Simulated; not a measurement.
Space group Pnnm (No. 58). a = 4.767 Å, b = 5.148 Å, c = 3.156 Å, α = 90.00°, β = 90.00°, γ = 90.00°
```
atom site symmetry x y z
   B    2a     ..2/m  0.0000  0.0000  0.0000
  Pd    4g       ..m  0.2559  0.3430  0.0000
```

Equation of state of this BPd$_{2}$ structure (not necessarily the ground state), with shape and atoms relaxed at each volume where symmetry leaves them free. It has no gap at any of these volumes. The calculation used an electronic-structure code, DFT PBE, scalar-relativistic, plane waves, PAW.

Settings: cutoff 420 eV, Γ-centred mesh 8×8×12 on the computed 6-atom cell, Gaussian smearing of 0.10 eV; no spin polarisation.

| V (Å³/atom) | E − E(largest V) (meV/atom) | P (GPa) |
| --- | --- | --- |
| 11.360 | 75.31 | 30.81 |
| 11.747 | 13.23 | 20.89 |
| 12.135 | -26.90 | 12.60 |
| 12.522 | -48.73 | 5.71 |
| 12.909 | -55.42 | 0.01 |
| 13.296 | -49.62 | -4.66 |
| 13.684 | -33.61 | -8.45 |
| 14.200 | 0.00 | -12.18 |

Task: Fit a third-order Birch–Murnaghan equation to E(V).

Result: V0 = 12.91 Å³/atom, B0 = 170 GPa, B0' = 5.5.

Cost: 8 runs of about 13 core-minutes in all, on Intel Xeon Platinum 8488C (Sapphire Rapids) (shared hosts).